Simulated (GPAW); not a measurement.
# Mn3Si (Fm-3m) in GPAW: notebook

One crystal, Mn3Si, is run at these levels: PBEsol; tasks: relaxation of cell and atoms.

Everything below comes from runs of GPAW 26.7.0. Logs are shortened: lines on timing, memory, paths and dates and some standing lists are left out, and cuts for length are marked. The log counts tension as positive stress, the text compression.

## 1. The crystal as given

Symmetry: Fm-3m, No. 225, cubic system. Conventional cell: a = 5.722 Å, b = 5.722 Å, c = 5.722 Å, α = 90.00°, β = 90.00°, γ = 90.00°. Mn (site symmetry -43m) is surrounded by 4 Mn at 2.48 Å and 4 Si at 2.48 Å. Mn (site symmetry m-3m) has 8 Mn at 2.48 Å as nearest neighbours. Si (site symmetry m-3m) has 8 Mn at 2.48 Å as nearest neighbours.

## 2. Relaxation of cell and atoms, PBEsol, collinear spin, ferromagnetic start, target pressure 2 GPa, at which the enthalpy is minimised

Contents of run.py:

```python
from ase import Atoms
from ase.filters import FrechetCellFilter
from ase.io import write
from ase.optimize import BFGS
from ase.units import GPa
from gpaw import GPAW, PW, setup_paths

setup_paths.insert(0, '.')

atoms = Atoms(['Mn', 'Mn', 'Mn', 'Si'],
              cell=[[0.0, 2.861, 2.861],
                    [2.861, 0.0, 2.861],
                    [2.861, 2.861, 0.0]],
              scaled_positions=[[0.75, 0.75, 0.75],
                                [0.25, 0.25, 0.25],
                                [0.5, 0.5, 0.5],
                                [0.0, 0.0, 0.0]],
              pbc=True)
atoms.set_initial_magnetic_moments([4.0, 4.0, 4.0, 0.0])

calc = GPAW(mode=PW(600),
            xc='PBEsol',
            kpts={'size': (6, 6, 6), 'gamma': True},
            occupations={'name': 'fermi-dirac', 'width': 0.05},
            nbands=44,
            convergence={'density': 1e-05, 'forces': 0.0001},
            maxiter=150,
            txt='gpaw.txt')
atoms.calc = calc
opt = BFGS(FrechetCellFilter(atoms, scalar_pressure=2 * GPa), trajectory='relax.traj', logfile='-')
done = opt.run(fmax=0.02, steps=60)
calc.write('gs.gpw')
write('result.traj', atoms)
print('Converged:', done)
print('Cell:', atoms.cell.cellpar().round(4))
print('Volume:', round(atoms.get_volume(), 4))
print(atoms.get_scaled_positions().round(5))
```

Potentials or basis: PAW data sets generated in the run's folder for this functional, pw.

Run with:

```sh
gpaw-setup -f PBEsol Mn Si
OMP_NUM_THREADS=1 python run.py
```

gpaw.txt:

```text
__  _  _
 | _ |_)|_||  |
 |__||  | ||/\| - 26.7.0

Input parameters:
  mode=PW(ecut=600.0),
  convergence={'density': 1e-05, 'forces': 0.0001},
  kpts=MonkhorstPack(size=(6, 6, 6), gamma=True),
  maxiter=150,
  nbands=44,
  occupations=Occupations(name='fermi-dirac', width=0.05),
  xc=XC(name='PBEsol')

Diagonalizing LCAO Hamiltonian
Converting LCAO to pw mode

                    Mn

                Mn

           Mn

       Si

Atoms  # Å, Bohr magnetons
|   | symbol |        x |        y |        z |    initial magnetic moments |
|---|--------|----------|----------|----------|-----------------------------|
| 0 |     Mn | 4.291500 | 4.291500 | 4.291500 | ( 0.0000,  0.0000,  4.0000) |
| 1 |     Mn | 1.430500 | 1.430500 | 1.430500 | ( 0.0000,  0.0000,  4.0000) |
| 2 |     Mn | 2.861000 | 2.861000 | 2.861000 | ( 0.0000,  0.0000,  4.0000) |
| 3 |     Si | 0.000000 | 0.000000 | 0.000000 | ( 0.0000,  0.0000,  0.0000) |

Unit cell  # Å
| periodic |        x |        y |        z |  lengths |    angles |
|----------|----------|----------|----------|----------|-----------|
|      yes | 0.000000 | 2.861000 | 2.861000 | 4.046065 | 60.000000 |
|      yes | 2.861000 | 0.000000 | 2.861000 | 4.046065 | 60.000000 |
|      yes | 2.861000 | 2.861000 | 0.000000 | 4.046065 | 60.000000 |

Number of symmetries: 48
Symmetry operations  # r_c * U_cc + t_c -> r_c
|    | kind |            matrix            |
|----|------|------------------------------|
|  0 |  σ   |  1, 0, 0,  1, 0,-1,  1,-1, 0 |
|  1 |  C2  |  1, 0, 0,  1,-1, 0,  1, 0,-1 |
|  2 |  E   |  1, 0, 0,  0, 1, 0,  0, 0, 1 |
|  3 |  σ   |  1, 0, 0,  0, 0, 1,  0, 1, 0 |
|  4 |  C4  |  1, 0,-1,  1, 0, 0,  1,-1, 0 |
|  5 |  S6  |  1, 0,-1,  1,-1, 0,  1, 0, 0 |
|  6 |  σ   |  1, 0,-1,  0, 1,-1,  0, 0,-1 |
|  7 |  C3  |  1, 0,-1,  0, 0,-1,  0, 1,-1 |
|  8 |  S6  |  1,-1, 0,  1, 0, 0,  1, 0,-1 |
[... 173 lines left out ...]
SCF iterations
|iter     | |      energy | eigst |  dens |force |  magmom |
|---------|-|-------------|-------|-------|------|---------|
|iter:   1| |  -35.538290 | +0.53 |       |      | +12.0239|
|iter:   2| |  -35.725878 | -1.68 | -0.98 |      | +11.8276|
|iter:   3| |  -36.914174 | -2.13 | -1.01 |      | +10.0080|
|iter:   4| |  -39.429166 | -1.67 | -1.07 |      |  +7.6095|
|iter:   5| |  -37.636509 | -1.66 | -0.76 |      |  +6.4613|
|iter:   6| |  -37.710721 | -1.94 | -1.23 |      |  +4.4037|
|iter:   7| |  -37.962701 | -2.60 | -1.43 |      |  +2.7062|
|iter:   8| |  -38.066958 | -2.45 | -1.42 |      |  +1.9683|
|iter:   9| |  -38.060034 | -3.26 | -1.57 |      |  +2.8844|
|iter:  10| |  -38.104353 | -3.21 | -1.95 |      |  +2.3455|
[... 65 further cycles ...]
|iter:  76| |  -38.183516 | -3.99 | -2.21 |      |  +1.5911|
|iter:  77| |  -38.227794 | -3.12 | -2.13 |      |  +0.9430|
|iter:  78| |  -38.218259 | -3.70 | -2.45 |      |  +1.2582|
|iter:  79| |  -38.227452c| -4.09 | -2.37 |      |  +1.0412|
|iter:  80| |  -38.227536c| -6.04 | -3.53 |      |  +1.0301|
|iter:  81| |  -38.227469c| -6.79 | -4.18 |      |  +1.0402|
|iter:  82| |  -38.227535c| -6.73 | -3.58 |      |  +1.0300|
|iter:  83| |  -38.227542c| -7.88c| -4.37 |      |  +1.0284|
|iter:  84| |  -38.227539c| -7.88c| -5.11c|      |  +1.0288|
|iter:  85| |  -38.227540c| -8.55c| -5.03c|-16.87c|  +1.0285|

Converged in 85 steps
Energy contributions relative to reference atoms: (reference = -102321.634747)

Energy contributions:
  Kinetic:          -4.965490
  Coulomb:           5.223906
  Zero:              0.610635
  External:          0.000000
  Xc:              -39.083042
  Entropy:          -0.027099
  Spinorbit:         0.000000
  ----------------------------
  Free energy:     -38.241089
  Extrapolated:    -38.227540
[... 64 lines left out ...]
       Si

Atoms  # Å, Bohr magnetons
|   | symbol |         x |         y |        z |    initial magnetic moments |
|---|--------|-----------|-----------|----------|-----------------------------|
| 0 |     Mn |  4.273074 |  4.273074 | 4.273074 | ( 0.0000,  0.0000, -0.7957) |
| 1 |     Mn |  1.424358 |  1.424358 | 1.424358 | ( 0.0000,  0.0000, -0.7957) |
| 2 |     Mn |  2.848716 |  2.848716 | 2.848716 | ( 0.0000,  0.0000,  2.5332) |
| 3 |     Si | -0.000000 | -0.000000 | 0.000000 | ( 0.0000,  0.0000,  0.0382) |

Unit cell  # Å
| periodic |        x |         y |        z |  lengths |    angles |
[... 213 lines left out ...]
  Coulomb:           3.663165
  Zero:              0.610547
  External:          0.000000
  Xc:              -39.583947
  Entropy:          -0.028029
  Spinorbit:         0.000000
  ----------------------------
  Free energy:     -38.291340
  Extrapolated:    -38.277325
[... 41 lines left out ...]
Stress tensor  # eV/Ang^3
|         x |         y |         z |
|-----------|-----------|-----------|
|  0.076830 |  0.000000 | -0.000000 |
|  0.000000 |  0.076830 | -0.000000 |
| -0.000000 | -0.000000 |  0.076830 |

Forces  # eV/Ang
|       x |       y |        z |
|---------|---------|----------|
| 0.00000 | 0.00000 | -0.00000 |  # Mn   0
| 0.00000 | 0.00000 |  0.00000 |  # Mn   1
| 0.00000 | 0.00000 |  0.00000 |  # Mn   2
| 0.00000 | 0.00000 | -0.00000 |  # Si   3

Interpolating wave functions to new cell
[... 7 lines left out ...]
       Si

Atoms  # Å, Bohr magnetons
|   | symbol |        x |         y |        z |    initial magnetic moments |
|---|--------|----------|-----------|----------|-----------------------------|
| 0 |     Mn | 4.164387 |  4.164387 | 4.164387 | ( 0.0000,  0.0000, -0.7638) |
| 1 |     Mn | 1.388129 |  1.388129 | 1.388129 | ( 0.0000,  0.0000, -0.7638) |
| 2 |     Mn | 2.776258 |  2.776258 | 2.776258 | ( 0.0000,  0.0000,  2.4778) |
| 3 |     Si | 0.000000 | -0.000000 | 0.000000 | ( 0.0000,  0.0000,  0.0367) |

Unit cell  # Å
| periodic |         x |         y |        z |  lengths |    angles |
|----------|-----------|-----------|----------|----------|-----------|
|      yes | -0.000000 |  2.776258 | 2.776258 | 3.926222 | 60.000000 |
|      yes |  2.776258 | -0.000000 | 2.776258 | 3.926222 | 60.000000 |
|      yes |  2.776258 |  2.776258 | 0.000000 | 3.926222 | 60.000000 |

Number of symmetries: 48
Symmetry operations  # r_c * U_cc + t_c -> r_c
|    | kind |            matrix            |
|----|------|------------------------------|
|  0 |  σ   |  1, 0, 0,  1, 0,-1,  1,-1, 0 |
|  1 |  C2  |  1, 0, 0,  1,-1, 0,  1, 0,-1 |
|  2 |  E   |  1, 0, 0,  0, 1, 0,  0, 0, 1 |
|  3 |  σ   |  1, 0, 0,  0, 0, 1,  0, 1, 0 |
|  4 |  C4  |  1, 0,-1,  1, 0, 0,  1,-1, 0 |
|  5 |  S6  |  1, 0,-1,  1,-1, 0,  1, 0, 0 |
|  6 |  σ   |  1, 0,-1,  0, 1,-1,  0, 0,-1 |
|  7 |  C3  |  1, 0,-1,  0, 0,-1,  0, 1,-1 |
|  8 |  S6  |  1,-1, 0,  1, 0, 0,  1, 0,-1 |
[... 175 lines left out ...]
|---------|-|-------------|-------|-------|------|---------|
|iter:   1| |  -38.632831 | -0.52 |       |      |  +1.0335|
|iter:   2| |  -38.533807 | -2.78 | -1.39 |      |  +1.0341|
|iter:   3| |  -38.384768 | -2.72 | -1.47 |      |  +1.0395|
|iter:   4| |  -38.415084 | -3.47 | -1.78 |      |  +1.0397|
|iter:   5| |  -38.370260 | -3.79 | -1.75 |      |  +1.0421|
|iter:   6| |  -38.374246 | -4.10 | -2.11 |      |  +1.0486|
|iter:   7| |  -38.377274c| -4.82 | -2.45 |      |  +1.0584|
|iter:   8| |  -38.378382c| -4.82 | -2.63 |      |  +1.0716|
|iter:   9| |  -38.378328c| -5.33 | -2.90 |      |  +1.0824|
|iter:  10| |  -38.378319c| -7.06 | -3.51 |      |  +1.0847|
|iter:  11| |  -38.378301c| -7.53c| -3.94 |      |  +1.0866|
|iter:  12| |  -38.378298c| -8.16c| -4.63 |      |  +1.0869|
|iter:  13| |  -38.378299c| -7.55c| -4.88 |      |  +1.0869|
|iter:  14| |  -38.378299c| -9.48c| -6.03c|      |  +1.0869|
|iter:  15| |  -38.378299c|-10.32c| -6.58c|-17.35c|  +1.0869|

Converged in 15 steps
Energy contributions relative to reference atoms: (reference = -102321.634747)

Energy contributions:
  Kinetic:          10.833674
  Coulomb:          -6.989168
  Zero:              0.604679
  External:          0.000000
  Xc:              -42.810930
  Entropy:          -0.033109
  Spinorbit:         0.000000
  ----------------------------
  Free energy:     -38.394854
  Extrapolated:    -38.378299
[... 64 lines left out ...]
       Si

Atoms  # Å, Bohr magnetons
|   | symbol |         x |         y |        z |    initial magnetic moments |
|---|--------|-----------|-----------|----------|-----------------------------|
| 0 |     Mn |  4.176145 |  4.176145 | 4.176145 | ( 0.0000,  0.0000, -0.5452) |
| 1 |     Mn |  1.392048 |  1.392048 | 1.392048 | ( 0.0000,  0.0000, -0.5452) |
| 2 |     Mn |  2.784097 |  2.784097 | 2.784097 | ( 0.0000,  0.0000,  2.1086) |
| 3 |     Si | -0.000000 | -0.000000 | 0.000000 | ( 0.0000,  0.0000,  0.0286) |

Unit cell  # Å
| periodic |         x |         y |        z |  lengths |    angles |
|----------|-----------|-----------|----------|----------|-----------|
|      yes | -0.000000 |  2.784097 | 2.784097 | 3.937308 | 60.000000 |
|      yes |  2.784097 | -0.000000 | 2.784097 | 3.937308 | 60.000000 |
|      yes |  2.784097 |  2.784097 | 0.000000 | 3.937308 | 60.000000 |

Number of symmetries: 48
Symmetry operations  # r_c * U_cc + t_c -> r_c
|    | kind |            matrix            |
|----|------|------------------------------|
|  0 |  σ   |  1, 0, 0,  1, 0,-1,  1,-1, 0 |
|  1 |  C2  |  1, 0, 0,  1,-1, 0,  1, 0,-1 |
|  2 |  E   |  1, 0, 0,  0, 1, 0,  0, 0, 1 |
|  3 |  σ   |  1, 0, 0,  0, 0, 1,  0, 1, 0 |
|  4 |  C4  |  1, 0,-1,  1, 0, 0,  1,-1, 0 |
|  5 |  S6  |  1, 0,-1,  1,-1, 0,  1, 0, 0 |
|  6 |  σ   |  1, 0,-1,  0, 1,-1,  0, 0,-1 |
|  7 |  C3  |  1, 0,-1,  0, 0,-1,  0, 1,-1 |
|  8 |  S6  |  1,-1, 0,  1, 0, 0,  1, 0,-1 |
[... 174 lines left out ...]
|iter     | |      energy | eigst |  dens |force |  magmom |
|---------|-|-------------|-------|-------|------|---------|
|iter:   1| |  -38.387547 | -2.37 |       |      |  +1.0869|
|iter:   2| |  -38.386441 | -4.64 | -2.38 |      |  +1.0870|
|iter:   3| |  -38.386415c| -4.55 | -2.45 |      |  +1.0870|
|iter:   4| |  -38.384769c| -5.27 | -2.47 |      |  +1.0877|
|iter:   5| |  -38.384745c| -6.17 | -2.88 |      |  +1.0877|
|iter:   6| |  -38.384839c| -5.86 | -3.04 |      |  +1.0875|
|iter:   7| |  -38.384946c| -6.75 | -3.33 |      |  +1.0866|
|iter:   8| |  -38.385059c| -6.76 | -3.47 |      |  +1.0847|
|iter:   9| |  -38.385147c| -6.87 | -3.68 |      |  +1.0824|
|iter:  10| |  -38.385168c| -7.60c| -4.05 |      |  +1.0813|
|iter:  11| |  -38.385170c| -7.57c| -4.63 |      |  +1.0812|
|iter:  12| |  -38.385171c| -7.71c| -4.97 |      |  +1.0811|
|iter:  13| |  -38.385171c| -8.49c| -5.62c|      |  +1.0811|
|iter:  14| |  -38.385171c| -9.36c| -6.00c|-17.33c|  +1.0811|

Converged in 14 steps
Energy contributions relative to reference atoms: (reference = -102321.634747)

Energy contributions:
  Kinetic:           9.134364
  Coulomb:          -5.680418
  Zero:              0.605898
  External:          0.000000
  Xc:              -42.428854
  Entropy:          -0.032325
  Spinorbit:         0.000000
  ----------------------------
  Free energy:     -38.401334
  Extrapolated:    -38.385171
[... 48 lines left out ...]
Forces  # eV/Ang
|        x |        y |        z |
|----------|----------|----------|
| -0.00000 | -0.00000 | -0.00000 |  # Mn   0
|  0.00000 |  0.00000 |  0.00000 |  # Mn   1
|  0.00000 | -0.00000 |  0.00000 |  # Mn   2
| -0.00000 |  0.00000 | -0.00000 |  # Si   3

# Writing to gs.gpw (mode='')
```

Run time: 5.3 min. Hardware: 1 thread of Intel Xeon 6975P-C (Granite Rapids), shared host; peak memory 0.32 GiB.

What came out:

| Property | Result |
| --- | --- |
| Free energy | -38.4013 eV |
| Relaxed volume | 10.79 Å³/atom |
| Relaxed cell | a = 3.937 Å, b = 3.937 Å, c = 3.937 Å, α = 60.00°, β = 60.00°, γ = 60.00° |
| Space group after relaxing (to 0.05 Å) | Fm-3m (No. 225) |
| Energy change on relaxing (the enthalpy is what falls) | -39.4 meV/atom |
| Ionic steps | 4 |
| Pressure after relaxing | 1.8 GPa |
| Band gap on the k mesh | none (metal or under the smearing width) |
| Net moment | 1.08 μB per cell |
| Site moments | Mn -0.57, +2.15; Si +0.03 μB |

The path:
| step | energy change (eV) | largest force (eV/Å) | pressure (GPa) | volume (Å³) |
| --- | --- | --- | --- | --- |
| 1 | 0.0000 | 0.0000 | -14.48 | 46.84 |
| 2 | -0.0498 | 0.0000 | -12.31 | 46.24 |
| 3 | -0.1508 | 0.0000 | 3.90 | 42.80 |
| 4 | -0.1576 | 0.0000 | 1.81 | 43.16 |

Final structure:
```yaml
crystal:
  lattice:
    - [0.00000, 2.78410, 2.78410]
    - [2.78410, 0.00000, 2.78410]
    - [2.78410, 2.78410, 0.00000]
  atoms:
    - { symbol: Mn, position: [0.75000, 0.75000, 0.75000] }
    - { symbol: Mn, position: [0.25000, 0.25000, 0.25000] }
    - { symbol: Mn, position: [0.50000, 0.50000, 0.50000] }
    - { symbol: Si, position: [0.00000, 0.00000, 0.00000] }
```

Caveat: each step starts from the last one's moments, so a moment once lost doesn't come back; the real-space grid changes only in steps as the cell moves.

[end of part 1 of 2]
